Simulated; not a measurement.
## Structure relaxation of NiBi

These are results of an electronic-structure code, DFT PBE, scalar-relativistic, plane waves, PAW, not measurements.

The start is a database structure of NiBi, space group P6_3/mmc (No. 194).

Input of the last, converged step (default PAW datasets):

```yaml
crystal:
  lattice:
    - [4.1179380196, 0.0, 0.0]
    - [-2.0589690098, 3.5662389361, 0.0]
    - [0.0, 0.0, 5.24380966]
  atoms:
    - { symbol: Ni, position: [0.0, 0.0, 0.5] }
    - { symbol: Ni, position: [0.0, 0.0, 0.0] }
    - { symbol: Bi, position: [0.33333333, 0.66666667, 0.25] }
    - { symbol: Bi, position: [0.66666667, 0.33333333, 0.75] }
basis:
  ecutwfc: 420
kpoints:
  mp_grid: { grid: [12, 12, 10] }
hamiltonian:
  xc: pbe
scf:
  occupations: { method: gaussian, width: 0.1 }
output:
  forces: true
  stress: true
  eigenvalues: true
relax:
  adjacent_minimum: "off"
  f_tol: 0.01
  max_steps: 80
  cell: { stress_tol: 0.05 }
```

Launched as:

```bash
dft run input.yaml --threads 1 --pin off --max-ram 2560MiB --backend cpu --events-out ev --progress --plain --runs-dir out
```

The run took 64 s on 1 thread of Intel(R) Xeon(R) 6975P-C (Granite Rapids), on a shared host, peak memory 0.58 GiB.

The program printed at the end:

```
SCF converged after 6 iterations
Free energy (F): -36472.617127 eV
Harris-Foulkes:  -36472.617127 eV  (|F-HF|=0.00e0)
Internal energy: -36472.602400 eV  (E = F + TS)
E sigma→0 (E₀):  -36472.609764 eV
Entropy (-TS):   -0.014727 eV (-3.682 meV/atom)
Fermi energy:    14.189392 eV
--- Per-component energies (eV) ---
  E_band       = -788.447328
  E_kinetic    = 1175.784629
  E_local      = -11524.152437  (includes V_loc(G=0)·N_el)
  E_nonlocal   = 2405.851866
  E_hartree    = 4654.717275
  E_xc         = -470.253770
  E_vxc        = -505.102491  (∫ρ·V_xc dr)
  E_paw        = -24601.533592  (= ΣΔE_a)
  E_vpaw       = -1650.264035  (= ΣTr[D̂ρ^β])
  E_aug_tail   = 0.000198  (compensation charges beyond the density's cutoff)
  E_ewald      = -8113.016569
  E_smearing   = -0.014727  (= −TS)
  E_closure    = 0.000000  (closes the sum)
  Σ components = -36472.617127   (vs F -36472.617127, Δ=0.00e0)
--- Forces (eV/Å), atoms counted from 1 ---
  atom   1  Ni     0.00000000     0.00000000     0.00000000
  atom   2  Ni     0.00000000     0.00000000     0.00000000
  atom   3  Bi     0.00000000     0.00000000     0.00000000
  atom   4  Bi     0.00000000     0.00000000     0.00000000
  max |Σ_I F_I| component: 2.10e-30 eV/Å
--- Stress (GPa, compression-positive) ---
       -0.008748       0.000000       0.000000
        0.000000      -0.008748       0.000000
        0.000000       0.000000      -0.013338
  P = ⅓ Tr σ = -0.0103 GPa (-0.103 kbar)
--- Relaxed structure (5 steps of the walk, 5 accepted, 1 SCFs on fresh bases) ---
  F+E_penalty+E_count = -36472.61712744 eV   max|allowed force component| = 8.095e-18 eV/Å   (the final SCF, on the basis selected at the relaxed cell)
  cell:  # Å, volume = 79.5228 Å³
    - [4.182665, 0.000000, 0.0]
    - [-2.091332, 3.622294, 0.0]
    - [0.0, 0.0, 5.248736]
  atoms:
    - { symbol: Ni, position: [0.000000, 0.000000, 0.5] }
    - { symbol: Ni, position: [0.000000, 0.000000, 0.000000] }
    - { symbol: Bi, position: [0.333333, 0.666667, 0.25] }
    - { symbol: Bi, position: [0.666667, 0.333333, 0.75] }
```

Total energies depend on the potentials used, so only differences within one code and one set of settings carry meaning.

The result has space group P6_3/mmc (No. 194). Ni has 2 Ni at 2.62 Å and 6 Bi at 2.75 Å; Bi has 6 Ni at 2.75 Å.

Against the elements it lies at -0.02 eV/atom. The zero of energy is the elements' standard structures at the same level; no fitted shifts are applied.

The k mesh leaves about 4 meV/atom of noise in metals. Spin–orbit coupling is left out.

A structure relaxed within its symmetry needn't be a true minimum.